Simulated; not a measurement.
# LiO (Pm-3m): single point with PBE0

Aim: the single point of LiO with PBE0.

Everything below comes from runs of the program. Logs are shortened: lines on timing, memory, paths and dates and some standing lists are left out, and cuts for length are marked.

## (1) Starting point

It takes space group Pm-3m (No. 221, cubic). The conventional cell has a = 2.538 Å, b = 2.538 Å, c = 2.538 Å, α = 90.00°, β = 90.00°, γ = 90.00°. O (site symmetry m-3m) is surrounded by 8 Li at 2.20 Å. Li (site symmetry m-3m) is surrounded by 8 O at 2.20 Å.

The cell comes from a database or a generator and needn't be the stable form of this composition.

## (2) Single point, PBE0

Input file input:

```
crystal:
  lattice:
    - [2.538121, 0.0, 0.0]
    - [0.0, 2.538121, 0.0]
    - [0.0, 0.0, 2.538121]
  atoms:
    - { symbol: O, position: [0.0, 0.0, 0.0] }
    - { symbol: Li, position: [0.5, 0.5, 0.5] }
hamiltonian:
  xc: pbe0
  pseudopotentials: { kind: paw }
kpoints:
  mp_grid: { grid: [8, 8, 8] }
scf:
  occupations: { method: fermi_dirac, width: 0.05 }
output:
  forces: true
  stress: true
  eigenvalues: true
```

Potentials or basis: built-in PAW.

The log of the run:

```text
Warning: output.stress: scf.convergence.dr2_threshold = 1e-7 eV (the SCF's general default) is looser than the 2e-10 eV advised for a printed stress (1e-10 eV for each atom of the cell: 2). What an SCF threshold leaves in a stress goes as its square root, and in the free energy as the threshold itself, and one threshold admits the most on a small cell: of the crystals measured, under no hybrid functional and no lock of the moments, on runs that ended without the residual-converged pass, on stresses that held no estimate of that error, the worst erred by over 100 MPa in a component at 1e-7 eV an atom and by under 5 at 1e-10. Set scf.convergence.dr2_threshold to 2e-10 eV or tighter. The threshold is an SCF's pass mark: one that does not reach it within its budget of iterations ends unconverged, or closes short of it on a stop that the run arms, and scf.convergence.dr2_threshold's page says what that costs each kind of run
Warning: output.stress: scf.exx.energy_threshold = 1e-6 eV is looser than the 2e-8 eV advised for a stress under a hybrid functional (1e-8 eV for each atom of the cell: 2). Every SCF of the exchange loop can meet its threshold on dr2 while the loop round them stops early: no threshold on dr2 bounds what that leaves in the stress. Set scf.exx.energy_threshold to 2e-8 eV or tighter. The threshold is the loop's pass mark: a loop that does not reach it within its budget of cycles ends unconverged, and scf.exx.energy_threshold's page has the law
GPUs: using 1 of 1 available (devices: 1).
Engine: dft, x86_64-unknown-linux-gnu
Pseudopotentials: kind: paw
Pseudopotential: O, paw, valence charge 6, recommended cutoff 420 eV (normal), O.paw
Pseudopotential: Li, paw, valence charge 3, recommended cutoff 420 eV (normal), Li.paw
Functional definition: PBE0
  parameter a = 0.25
  parameter kappa = 0.804
  parameter beta = 0.06672455060314922
  exchange = (1 - a)*pbe_x(kappa = kappa, mu = beta*pi^2/3) + a*exact_x
  correlation = pbe_c(beta = beta)
device memory: the entry about to start is reckoned to put 0.6 GiB on a device that reports 42.5 GiB free (of which the cap on the GPU budget leaves the run 18.0 GiB)
GPU FFT provider: cuFFT
GPU libraries: cuBLAS 13.8.2, cuFFT 12.4.0, cuSOLVER 12.3.4
Crystal: 2 atoms, lattice volume = 16.351 Å³
Basis set: ecut = 420 eV, 305 PW (Γ), exchange–correlation on 36×36×36 points (8 copies of the dense FFT grid, shifted against one another)
Bands: 9, of which v1, the nominal top of the filled ones, is band 5 counted from 1 (4 counted from 0)
Symmetry: 48 space group operations
Space group: Pm-3m (ITA 221), of the structure as read, at distance tolerance 2.5e-5 Å
k-points: 35 of 512
Non-local potential: O, projectors of the file, l = 0: 2, l = 1: 2, l = 2: 1
Non-local potential: Li, projectors of the file, l = 0: 3, l = 1: 2, l = 2: 1
PAW form: soft (Blöchl's): semilocal exchange-correlation on the pseudo side does not see the compensation charge
PAW frozen core: O, regenerated for the run's functional, and the local potential with it (the file was generated under x = pbe(κ = 0.804, μ = 0.2195149727645171), c = pbe(β = 0.06672455060314922))
PAW one-centre angular grid: O, 110 points (default); XC on 64 Gauss nodes
PAW one-centre angular grid: Li, 110 points (default); XC on 64 Gauss nodes
Initial density: superposition of atomic densities (neutral atoms: chi_scale 0, normalization atom), corrected by the library's trained network
Initial wavefunctions: pseudopotential atomic-orbital guess
GPU buffer pool allocated for 5832 grid points (all kernels)
[... 68 lines left out ...]
SCF iter   6: F=-770.555006 eV  HF=-770.555006 eV  |F-HF|=8.87e-9  |Δ(HF+E_count)|=   1.38e-7  Δρ=9.41e-6  dr2=1.06e-8  ethr=1.00e-12  ⟨swp⟩=4.2  Hψ=801  notcnv=0
SCF 5 converged in 6 iterations: F = -770.555006 eV  dr2 = 1.06e-8
  Residual-converged pass: ⟨swp⟩=1.0  Hψ=316  notcnv=0  max |occ|·‖R‖ = 1.9e-6 eV (tolerance 2.4e-6 eV)  dr2=1.06e-8  dr2_onsite=9.60e-10  max |Δocc| = 1.6e-14
hybrid outer 4: dexx = +8.648e-7 eV, tail = 1.65e-5 eV, Δε = 1.25e-2 eV (about 1.27e-3 eV left of the loop's levels)
GPU FFT provider: cuFFT
GPU libraries: cuBLAS 13.8.2, cuFFT 12.4.0, cuSOLVER 12.3.4
GPU buffer pool allocated for 5832 grid points (all kernels)
GPU transforms: local potential and band sums: pruned to the plane-wave sphere, on 18×18×18
Exchange kernel: α = 0.2500, full range, Wigner–Seitz truncation, v(0) = 14130.1734 eV·Å³, q-mesh 8×8×8, nearest image of the exchange supercell L = 20.30 Å, pair-density grid 15×15×15, without the augmentation charges, whose exchange is taken in its separable form by FFT convolution over the k-point mesh (sized by the pseudopotential files, 18×18×18 at the most), smooth part of the exact exchange by density-matrix convolution in up to 1.93 GiB of GPU memory as planned if the GPU has room (build and FFT work areas not counted)
Frozen-core exchange: fock
SCF iter   1: F=—  HF=-770.555006 eV  |F-HF|=—  |Δ(HF+E_count)|=         —  Δρ=1.13e-5  dr2=1.46e-8  ethr=1.48e-9  ⟨swp⟩=3.5  Hψ=738  notcnv=0
preconditioner: auto → none  [insulator: Δε(μ)=0.367 eV  Ē_g=22.630 eV  σ=0.050 eV  W_gap=0.73  n_scr=0 (ndim 8)  ℏωp=24.3 eV  f_vac=0.000  D(μ)=0.76/eV (n_scr^D=6)]
SCF iter   2: F=-770.555006 eV  HF=-770.555006 eV  |F-HF|=1.71e-12  |Δ(HF+E_count)|=   5.63e-9  Δρ=1.99e-7  dr2=7.92e-11  ethr=1.61e-10  ⟨swp⟩=2.8  Hψ=523  notcnv=0
SCF 6 converged in 2 iterations: F = -770.555006 eV  dr2 = 7.92e-11
  Residual-converged pass: ⟨swp⟩=2.4  Hψ=491  notcnv=0  max |occ|·‖R‖ = 2.4e-6 eV (tolerance 2.4e-6 eV)  dr2=7.79e-11  dr2_onsite=2.07e-12  max |Δocc| = 1.5e-12
hybrid outer 5: dexx = +3.690e-10 eV, tail = 1.64e-10 eV, Δε = 2.69e-4 eV (about 7.43e-5 eV left of the loop's levels), ΔF = 2.50e-30 eV/Å (tail 6.90e-31)
hybrid SCF converged: 5 outer / 19 inner (+5 warm-up), last move |dexx| = 3.69e-10 eV, tail = 1.64e-10 eV
Stability not checked: this state was not tested for a lower state beside it, because the functional holds exact exchange (a hybrid, or Hartree-Fock), whose exchange loop this test does not read (fock_operator; see scf.lower_state_search)
Free energy (F): -770.555006 eV
Frozen-core exchange: fock
Harris-Foulkes:  -770.555006 eV  (|F-HF|=1.71e-12)
Internal energy: -770.549209 eV  (E = F + TS)
E sigma→0 (E₀):  -770.552107 eV
Entropy (-TS):   -0.005797 eV (-2.898 meV/atom)
Fermi energy:    2.619597 eV
--- Per-component energies (eV) ---
  E_band       = -119.996634
  E_kinetic    = 194.086238
  E_local      = -395.736013  (includes V_loc(G=0)·N_el)
  E_nonlocal   = 14.159440
  E_hartree    = 121.884746
  E_xc         = -64.858621
  E_vxc        = -82.807573  (∫ρ·V_xc dr)
  E_exx        = -33.003133  (= α·E_x^exact, valence–valence)
  E_paw        = -162.982888  (= ΣΔE_a)
  E_vpaw       = -27.464303  (= ΣTr[D̂ρ^β])
  E_aug_tail   = 0.002264  (compensation charges beyond the density's cutoff)
  E_ewald      = -444.075927
  E_core_change = -0.025314  (= ΣΔE_core)
  E_smearing   = -0.005797  (= −TS)
  E_closure    = 0.000000  (closes the sum)
  Σ components = -770.555006   (vs F -770.555006, Δ=0.00e0)
--- Forces (eV/Å), atoms counted from 1 ---
  atom   1  O      0.00000000    -0.00000000     0.00000000
  atom   2  Li     0.00000000     0.00000000     0.00000000
  max |Σ_I F_I| component: 3.68e-30 eV/Å
--- Stress (GPa, compression-positive) ---
       -8.789018      -0.000000      -0.000000
        0.000000      -8.789018       0.000000
        0.000000       0.000000      -8.789018
  P = ⅓ Tr σ = -8.7890 GPa (-87.890 kbar)
--- Band table (eV; the first three rows and the last of 35) ---
  k-point 0: bands = ["-43.8825", "-17.3793", "1.9712", "1.9712", "1.9712", "13.1111", "21.6675", "21.6675", "25.7190"]
  k-point 1: bands = ["-43.8745", "-17.2616", "1.1450", "2.1643", "2.1643", "13.4690", "20.8644", "22.0379", "25.5038"]
  k-point 2: bands = ["-43.8554", "-16.9600", "-0.5720", "2.9354", "2.9354", "13.9425", "20.0025", "23.1449", "24.9247"]
  k-point 34: bands = ["-43.7423", "-14.5200", "-0.4733", "-0.4733", "-0.4733", "14.2236", "14.2236", "14.2236", "29.6993"]
```

Run time: 9.3 s. Hardware: 1 × NVIDIA H100 80GB HBM3 with 2 threads of AMD EPYC 7R13 (Zen 3), shared host; peak memory 2 GiB.

What came out:

| Item | Value |
| --- | --- |
| Free energy | -770.5550 eV |
| Pressure | -8.8 GPa |
| Band gap on the k mesh | none (metal or under the smearing width) |

Caveat: the pressure holds a Pulay correction of +0.5 GPa for the finite cutoff; an odd number of electrons without spin polarisation forces a metal; a magnetic or distorted state may lie lower; the PAW data sets come from PBE, with cores solved anew for the run's functional, which leaves a small shift of forces and pressure; the thresholds are loose for stress.
